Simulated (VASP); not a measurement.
Crystal: TePtSe.

```
Pt Te Se
1.0
     3.90767    0.00000    0.00000
    -1.95383    3.38414    0.00000
     0.00000    0.00000    5.34241
Pt Te Se
1 1 1
Direct
  0.33333 0.66667 0.99249
  0.00000 0.00000 0.25261
  0.66667 0.33333 0.75490
```

The cell comes from a database or a generator and needn't be the stable form of this composition.

| Property | Result |
| --- | --- |
| Program | VASP 6.6.1 |
| Task | relaxation of cell and atoms |
| Functional | PBE |
| Potentials or basis | VASP PAW PBE potentials, release 64 (Pt, Te, Se) |
| Cutoff | 600 eV |
| k mesh | 8 × 8 × 5 |
| Occupations | fermi-dirac, width 0.05 eV |
| Spin | no spin polarisation |
| Hubbard terms | Pt d U = 5 eV |

At the start: pressure -0.5 GPa; volume 23.55 Å³/atom.

Task: Where does the relaxation end?

Result: Over 11 steps the energy falls by 2.1 meV/atom and the volume is 22.86 Å³/atom (-2.9 %); space group P3m1 (No. 156, to 0.05 Å).

The path:
```
step  energy change (eV)  largest force (eV/Å)  pressure (GPa)  volume (Å³)
   1              0.0000                0.0569           -0.53        70.65
   2             -0.0008                0.1250            0.52        69.85
   3             -0.0011                0.0840            0.15        70.13
   4             -0.0022                0.0720            0.05        70.01
   5             -0.0031                0.1316           -0.08        69.76
   6             -0.0040                0.1119           -0.11        69.58
   7             -0.0055                0.0529           -0.15        69.04
   8             -0.0056                0.0469           -0.17        68.90
   9             -0.0060                0.0583            0.24        68.52
  10             -0.0060                0.0572            0.20        68.56
  11             -0.0062                0.0096           -0.04        68.59
```

Final structure:
```cif
data_structure
_symmetry_space_group_name_H-M 'P 1'
_symmetry_Int_Tables_number 1
_cell_length_a 3.9192
_cell_length_b 3.9192
_cell_length_c 5.1563
_cell_angle_alpha 90.000
_cell_angle_beta 90.000
_cell_angle_gamma 120.000
_cell_volume 68.59
loop_
_atom_site_label
_atom_site_type_symbol
_atom_site_fract_x
_atom_site_fract_y
_atom_site_fract_z
_atom_site_occupancy
Pt1 Pt 0.33333 0.66667 0.99175 1
Te1 Te 0.00000 0.00000 0.25999 1
Se1 Se 0.66667 0.33333 0.74825 1
```

Caveat: U without spin polarisation on a metal has little footing.

Timing: the PBE+U cell relaxation behind this (3 atoms in its input) took 2.2 min of wall time on one MPI rank of Intel Xeon Platinum 8559C (Emerald Rapids). Command: `mpirun -np 1 vasp_std > vasp.out`. The host was shared with other jobs.
